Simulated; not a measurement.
S vacancy in HfS$_{3}$

Method: DFT PBEsol, scalar-relativistic, plane waves, PAW. Settings: 420 eV cutoff, 2×2×2 k-mesh, shifted by half a step, Gaussian smearing of 0.01 eV, collinear spin in charge +1 alone.

Host crystal, relaxed:

```
CELL_PARAMETERS angstrom
5.03894 0.00000 0.01776
0.00000 3.56800 0.00000
-1.15211 0.00000 9.00592
ATOMIC_POSITIONS crystal
Hf 0.28388 0.75000 0.65263
Hf 0.71612 0.25000 0.34737
S 0.88567 0.75000 0.17656
S 0.11433 0.25000 0.82344
S 0.23816 0.25000 0.44667
S 0.76184 0.75000 0.55333
S 0.52946 0.25000 0.82375
S 0.47054 0.75000 0.17625
```

Supercell of 48 atoms, rows in host cell vectors: 1 0 1; -2 0 0; 0 -3 0. Atoms relax at the host's cell, keeping the symmetry that the supercell leaves at the site. The cell is small, so energies carry finite-size errors of tenths of an eV. The host's Kohn–Sham gap is 0.89 eV. Atoms are taken from and returned to the elements' standard states. Charged cells are corrected for image charges with the computed static dielectric tensor (mean 10.9) and aligned with the host's potential at far atoms (alignment terms reach 0.51 eV; the program doubts the alignment in some charges, where it is up to 0.51 eV). No band-filling term is added, and the Fermi level counts from the host's valence band top.

Spin-orbit coupling is left out, which matters for the bands and energies of heavy elements.

Defect: S vacancy at (0.238, 0.250, 0.447) of the host cell.

Task: What is the formation energy of the neutral defect?

Result: 3.73 eV.

Task: Does the neutral defect carry a moment, and how do its surroundings relax?

Result: The neutral run had no spin polarisation, so a moment wasn't tested. The nearest neighbours before are 2 Hf at 2.57 Å, 2 Hf at 2.67 Å; after relaxation the atoms near the site are 2 Hf at 2.57 Å, 2 Hf at 2.70 Å, 4 S at 3.20 Å; the largest move is 0.11 Å.

Task: Charges +2, +1, 0 were computed. Which is stable where in the gap?

Result: Among the charges computed the stable one is +2 at the valence band top, changing to +1 at 0.22 eV, changing to 0 at 0.81 eV. Without the alignment that the program doubts, the level (+2/+1) would lie at -0.04 eV, outside the gap, so these runs don't decide whether the defect changes charge there. Other sites of the defect weren't tried. Levels between neighbouring charges: (+2/+1) 0.22 eV, (+1/0) 0.81 eV.

Cost: 4 runs of about 48 core-minutes in all, on Intel Xeon Platinum 8488C (Sapphire Rapids) (shared hosts).